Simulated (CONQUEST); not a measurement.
Crystal: W2C.

```xyz
6
Lattice="3.0700 0.0000 0.0000 0.0000 4.6784 0.0000 0.0000 0.0000 5.3175" Properties=species:S:1:pos:R:3 pbc="T T T"
W     0.0000    1.1868    1.7725
W     1.5350    1.1868    4.4312
W     0.0000    3.4917    3.5450
W     1.5350    3.4917    0.8862
C     0.0000    0.0000    0.0000
C     1.5350    0.0000    2.6587
```

The cell comes from a database or a generator and needn't be the stable form of this composition.

* Program: CONQUEST 1.3
* Task: single point
* Functional: PBE
* Potentials or basis: PseudoDojo NC PBE, DZP, grid cutoff 120 Ha
* k mesh: 9 × 6 × 5
* Occupations: fermi-dirac, width 0.05 eV
* Spin: no spin polarisation

On this cell: pressure 3.4 GPa; largest force 0.399 eV/Å; band gap on the k mesh none (metal or under the smearing width).

The same run follows on a disturbed copy (atoms moved at random, drawn with an rms of 0.05 Å):

```
W C
1.0
     3.07005    0.00000    0.00000
     0.00000    4.67843    0.00000
     0.00000    0.00000    5.31748
W C
4 2
Direct
  0.00772 0.24777 0.33788
  0.50772 0.24777 0.83788
  0.49748 0.74355 0.15878
  0.99748 0.74355 0.65878
  0.00374 0.99864 0.99994
  0.50374 0.99864 0.49994
```

Question: What does the disturbed cell give?

Answer: The energy (extrapolated to zero smearing) moves by +10.2 meV/atom; pressure 4.4 GPa; largest force 0.965 eV/Å; band gap on the k mesh none (metal or under the smearing width).

Forces in eV/Å, atoms in the order of the input:
```
W   -0.206  0.862 -0.382
W   -0.206  0.862 -0.382
W    0.266 -0.631  0.515
W    0.266 -0.631  0.515
C   -0.073 -0.233 -0.127
C   -0.073 -0.233 -0.127
```

Stress tensor (GPa, compression positive):
```
 5.07 -1.32  0.45
-1.32  4.30 -2.44
 0.45 -2.44  3.71
```

Caveats: the box holds several primitive cells, so bands are folded and the points are those of the box's own zone; the basis of atomic orbitals isn't converged, which shifts pressures, moduli and gaps.

Of two timed runs behind this (PBE single point), the shorter took 3.2 min of wall time and the longer 3.6 min, on one thread of Intel Xeon Platinum 8375C (Ice Lake). Launch command: `Conquest`. The hosts were shared with other jobs, which can slow a run.
